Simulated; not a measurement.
(101) slab cut from the bulk of TaRu, P4/mmm (No. 123); the slab's formula is TaRu:

```
CELL_PARAMETERS angstrom
3.02346 0.00000 0.00000
0.00000 4.54033 0.00000
0.00000 0.00000 24.02237
ATOMIC_POSITIONS crystal
Ta 0.50000 0.94344 0.31221
Ru 0.00000 0.44344 0.31221
Ta 0.50000 0.38687 0.40610
Ru 0.00000 0.88687 0.40610
Ta 0.50000 0.83031 0.50000
Ru 0.00000 0.33031 0.50000
Ta 0.50000 0.27375 0.59390
Ru 0.00000 0.77375 0.59390
Ta 0.50000 0.71719 0.68779
Ru 0.00000 0.21719 0.68779
```

Level of theory: DFT PBEsol, scalar-relativistic, plane waves, PAW. Settings: cutoff 420 eV, Γ-centred mesh 11×8×1 on the computed 10-atom cell, Gaussian smearing of 0.10 eV; no spin polarisation. The cell repeats along c with a dipole correction in the vacuum.

Task: What forces act on the atoms?

Result:
| atom | Fx (eV/Å) | Fy (eV/Å) | Fz (eV/Å) |
| --- | --- | --- | --- |
| Ta1 | 0.000 | -0.514 | -0.181 |
| Ru2 | 0.000 | -0.051 | 1.419 |
| Ta3 | 0.000 | 0.104 | -0.908 |
| Ru4 | 0.000 | 0.257 | -0.436 |
| Ta5 | 0.000 | 0.000 | 0.000 |
| Ru6 | 0.000 | 0.000 | 0.000 |
| Ta7 | 0.000 | -0.104 | 0.908 |
| Ru8 | 0.000 | -0.257 | 0.436 |
| Ta9 | 0.000 | 0.514 | 0.181 |
| Ru10 | 0.000 | 0.051 | -1.419 |

Spin–orbit coupling is left out, which can shift energies with elements as heavy as these.

Cost: 1 run of about 3.8 core-minutes, on Intel Xeon Processor @ 2.50GHz (Skylake/Cascade Lake) (shared hosts).